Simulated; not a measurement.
# Calculated core-level photoemission for ScAl₃C₃

Cell: a computed structure from the Materials Project (it need not be an observed phase), atoms as given, repeated to a supercell; a hole's nearest image is 5.8 Å away.

```cif
data_ScAl3C3
_symmetry_space_group_name_H-M 'P6_3/mmc'
_symmetry_Int_Tables_number 194
_cell_length_a 3.3452
_cell_length_b 3.3452
_cell_length_c 16.7226
_cell_angle_alpha 90.000
_cell_angle_beta 90.000
_cell_angle_gamma 120.000
loop_
_atom_site_label
_atom_site_type_symbol
_atom_site_symmetry_multiplicity
_atom_site_Wyckoff_symbol
_atom_site_fract_x
_atom_site_fract_y
_atom_site_fract_z
Sc1 Sc 2 a 0.0000 0.0000 0.5000
Al7 Al 4 f 0.3333 0.6667 0.8702
Al16 Al 2 c 0.3333 0.6667 0.2500
C25 C 2 d 0.3333 0.6667 0.7500
C31 C 4 f 0.6667 0.3333 0.9127
```

One atom of each set is listed; the run and its k-mesh use a cell of 42 atoms with edges of 5.79, 5.79, 16.72 Å.

Computed with an electronic-structure code: DFT, PBE, plane waves and PAW, scalar-relativistic, 420 eV cutoff, Γ-centred 5×5×2 k-points, Fermi–Dirac smearing 0.05 eV.

Each value is a total-energy difference between the cell with one core hole and the ground state (ΔSCF), counted from the Fermi energy. 

(1) What binding energies does the calculation give for Sc 2p, Al 2p, C 1s?

Shifts between sites are good to a few tenths of an eV; absolute PBE values can be off by an eV or more. Multiplets, satellites and widths aren't calculated.

Answers

(1) 

```
 line  atom                        first shell  E_B (eV)  shift from the lowest of its kind (eV)  j = l + ½ / j = l − ½ (eV)
Sc 2p     1                      6 C at 2.42 Å     398.5                                       –               397.0 / 401.5
Al 2p     7                 4 C at 2.01–2.06 Å      73.0                                    0.00                 72.8 / 73.2
Al 2p    16  3 C at 1.93 Å; also 2 C at 2.72 Å      73.2                                    0.24                 73.1 / 73.5
 C 1s    25                5 Al at 1.93–2.01 Å     281.4                                    0.00                           –
 C 1s    31     3 Al at 2.06 Å, 3 Sc at 2.42 Å     281.4                                    0.02                           –
```

For p, d and f shells E_B is the weighted mean of the two lines, whose splitting comes from the free atom's Dirac orbitals.

The run behind this (42 atoms in its input) took 16 min (wall time) on one thread of Intel Xeon Platinum 8375C (Ice Lake). Command: `dft run input.yaml --threads 1 --pin off --max-ram 3072MiB --backend cpu --events-out ev --progress --plain --runs-dir out`. The host was shared, and the program was a development build.
